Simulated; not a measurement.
## Br-79 nuclear quadrupole resonance in WSBr4

Cell: a COD entry, taken as it stands.

Space group P2_1/c (No. 14); a = 9.6420, b = 6.0240, c = 12.7760 Å, β = 109.17°.

| site | Wyckoff | site symmetry | x | y | z |
| --- | --- | --- | --- | --- | --- |
| W | 4e | 1 | 0.7654 | 0.0504 | 0.9540 |
| S | 4e | 1 | 0.6099 | 0.2603 | 0.9817 |
| Br9 | 4e | 1 | 0.6077 | 0.7835 | 0.8285 |
| Br13 | 4e | 1 | 0.9959 | 0.2410 | 0.0786 |
| Br17 | 4e | 1 | 0.8057 | 0.2349 | 0.7959 |
| Br21 | 4e | 1 | 0.7927 | 0.7887 | 0.1068 |

One atom of each set is listed.

Level of theory: DFT, PBE, plane waves and PAW, scalar-relativistic, 420 eV cutoff, Γ-centred 3×5×3 k-points, Fermi–Dirac smearing 0.02 eV.

Br-79: I = 3/2, Q = 308.7 mb (year-2017 value). Static lattice, zero field.

Task: Predict the zero-field Br-79 lines of each site.

Result: For I = 3/2 there is one line, ν = (|C_Q|/2)(1 + η²/3)^½.

| site | atoms | V_zz (10²¹ V/m²) | C_Q (MHz) | η | line frequencies (MHz) |
| --- | --- | --- | --- | --- | --- |
| Br9 | 4 | 28.1 | 210 | 0.20 | 105.5 |
| Br13 | 4 | 26.5 | 197 | 0.65 | 105.5 |
| Br17 | 4 | 26.3 | 197 | 0.39 | 100.7 |
| Br21 | 4 | 27.4 | 205 | 0.36 | 104.5 |

Task: And for ⁸¹Br (I = 3/2, Q = 257.9 mb) on Br9?

Result: C_Q scales with Q to 175 MHz, with lines at 88.2 MHz.

At Br9, Br17 and Br21 V_zz points along its bond to W (within 6°) in each case. At Br13 V_zz points along the shorter of its two bonds, to W (within 3°).

The largest force is 0.9 eV/Å, so the atoms aren't at the calculated equilibrium and relaxing them would move these values. Without spin–orbit coupling the gradients at and beside W can be off by some per cent, at some sites by more.

Run time: the run behind this (24 atoms in its input) took 64 s (wall time) on one thread of Intel Xeon 6975P-C (Granite Rapids). The command was `dft run input.yaml --threads 1 --pin off --max-ram 3072MiB --backend cpu --events-out ev --progress --plain --runs-dir out`. The host was shared with other jobs. The program was a development build.
